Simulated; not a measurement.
A 4-atom cell of HBr started from a crystallographic database with hydrogen sites as listed (r2SCAN+rVV10 geometry), in the program:

```
H Br
1.0
     3.05628   -2.61301    0.00000
     3.05628    2.61301    0.00000
     0.00000    0.00000    5.38278
H Br
2 2
Cartesian
  3.0563 -2.3000 0.9923
  3.0563 2.3000 3.6836
  3.0563 -1.2684 -0.0287
  3.0563 1.2684 2.6627
```

G0W0@r2SCAN with 323 empty bands, a screening cutoff of 140 eV and a 4×4×2 mesh (PAW, contour deformation) gives 7.543 eV over the mesh points, from an r2SCAN gap of 5.240 eV; it sums over 331 bands with 323 plane waves in the screening and a wave cutoff of 500 eV. G0W0 values are finite-basis, finite-mesh values. (Simulation; spin polarisation is off.)

Q: Estimate the gap with starting point HSE06, with them a wave cutoff of 420 eV.

A: 7.803 eV (+0.260 eV), from a Kohn-Sham gap of 5.929 eV.

Q: Another run gave a Kohn-Sham gap of 5.240 eV and a G0W0 gap of 7.375 eV, summing over 147 bands with 129 plane waves in the screening and a wave cutoff of 500 eV. What was changed?

A: Empty bands 139, screening cutoff 80 eV. The counts of bands and plane waves show that both rose or fell; the cutoff follows only within a few eV.

Q: Estimate the gap with starting point LDA, with them a wave cutoff of 420 eV.

A: 6.927 eV (-0.616 eV), from a Kohn-Sham gap of 4.220 eV.

Spin-orbit coupling is left out.

Timing: 4 timed runs behind this (inputs of 4 atoms) needed 35 s to 5.1 min of wall time each, on 2 threads of Arm Neoverse V1. Launch command: `dft run input.yaml --threads 2 --pin off --max-ram 3686MiB --backend cpu --events-out ev --progress --plain --runs-dir out`. The hosts were shared with other jobs. The program was a development build.
